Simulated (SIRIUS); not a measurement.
Crystal: BaO.

```
CELL_PARAMETERS angstrom
0.00000 2.75000 2.75000
2.75000 0.00000 2.75000
2.75000 2.75000 0.00000
ATOMIC_POSITIONS crystal
Ba 0.00000 0.00000 0.00000
O 0.50000 0.50000 0.50000
```

* Program: SIRIUS 7.10.0
* Task: single point
* Functional: PBE
* Potentials or basis: PseudoDojo 0.4.1 PBE standard (scalar relativistic)
* Cutoff: 1152 eV
* Density cutoff: 4606 eV
* k mesh: 8 × 8 × 8
* Occupations: fermi-dirac, width 0.05 eV
* Spin: no spin polarisation

On this cell: pressure 3.8 GPa; largest force zero by symmetry; band gap on the k mesh 1.94 eV.

The same run follows on a disturbed copy (atoms moved at random, drawn with an rms of 0.05 Å):

```
Ba O
1.0
     0.00000    2.75000    2.75000
     2.75000    0.00000    2.75000
     2.75000    2.75000    0.00000
Ba O
1 1
Cartesian
  0.0451 -0.0172 -0.0051
  2.7759 2.7679 2.7763
```

**Question.** What changes?

**Answer.** The energy moves by +0.4 meV/atom; pressure 3.8 GPa; largest force 0.035 eV/Å; band gap on the k mesh 1.95 eV.

Forces in eV/Å, atoms in the order of the input:
```
Ba  -0.013  0.024  0.021
O    0.013 -0.024 -0.021
```

Caveats: this release of the barium file is off; spin-orbit coupling is left out, which moves the levels of the heavy elements.

A k mesh can miss the band edges.

Cost: of two timed runs behind this (PBE single point; inputs of 2 atoms), the shorter needed 39 s of wall time and the longer 5.6 min, on one thread of Arm Neoverse V2. The hosts were shared with other jobs.
